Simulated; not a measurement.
The system is Te2Pd (Merenskyite).

```
Te Pd
1.0
     4.03650    0.00000    0.00000
    -2.01825    3.49571    0.00000
     0.00000    0.00000    5.12620
Te Pd
2 1
Direct
  0.66667 0.33333 0.75000
  0.33333 0.66667 0.25000
  0.00000 0.00000 0.00000
```

- Program: an electronic-structure code
- Task: relaxation of cell and atoms
- Functional: RPBE
- Potentials or basis: built-in PAW
- Cutoff: 420 eV (not typed: the program's choice for these potentials)
- k mesh: 8 × 8 × 5
- Occupations: fermi-dirac, width 0.05 eV
- Spin: no spin polarisation

At the start: volume 24.11 Å³/atom.

How do energy, volume and symmetry change on relaxing?

It ends after 6 steps and the volume is 26.25 Å³/atom (+8.9 %); space group P-3m1 (No. 164, to 0.05 Å).

The path:
```tsv
step	energy change (eV)	largest force (eV/Å)	volume (Å³)
1	0.0000	1.0269	72.33
2	-0.1947	0.0732	77.27
3	-0.1967	0.0542	77.66
4	-0.1989	0.0094	78.55
5	-0.1989	0.0015	78.74
6	-0.2003	0.0014	78.74
```

Final structure:
```
CELL_PARAMETERS angstrom
4.14014 0.00000 0.00000
-2.07007 3.58546 0.00000
0.00000 0.00000 5.30429
ATOMIC_POSITIONS crystal
Te 0.66667 0.33333 0.74205
Te 0.33333 0.66667 0.25795
Pd 0.00000 0.00000 0.00000
```

Caveat: the plane-wave basis is chosen anew once the cell has moved, so the energies of steps on either side of that aren't comparable; the PAW data sets come from PBE, with cores solved anew for the run's functional, which leaves a small shift of forces and pressure.

Time and hardware: the RPBE cell relaxation behind this (3 atoms in its input) took 78 s (wall time) on 2 threads of Intel Xeon at 2.5 GHz (Skylake/Cascade Lake), with a peak memory of 0.44 GiB. Launch command: `dft run input.yaml --threads 2 --pin off --max-ram 5632MiB --backend cpu --events-out ev --progress --plain --runs-dir out`. The host was shared, and the program was a development build.
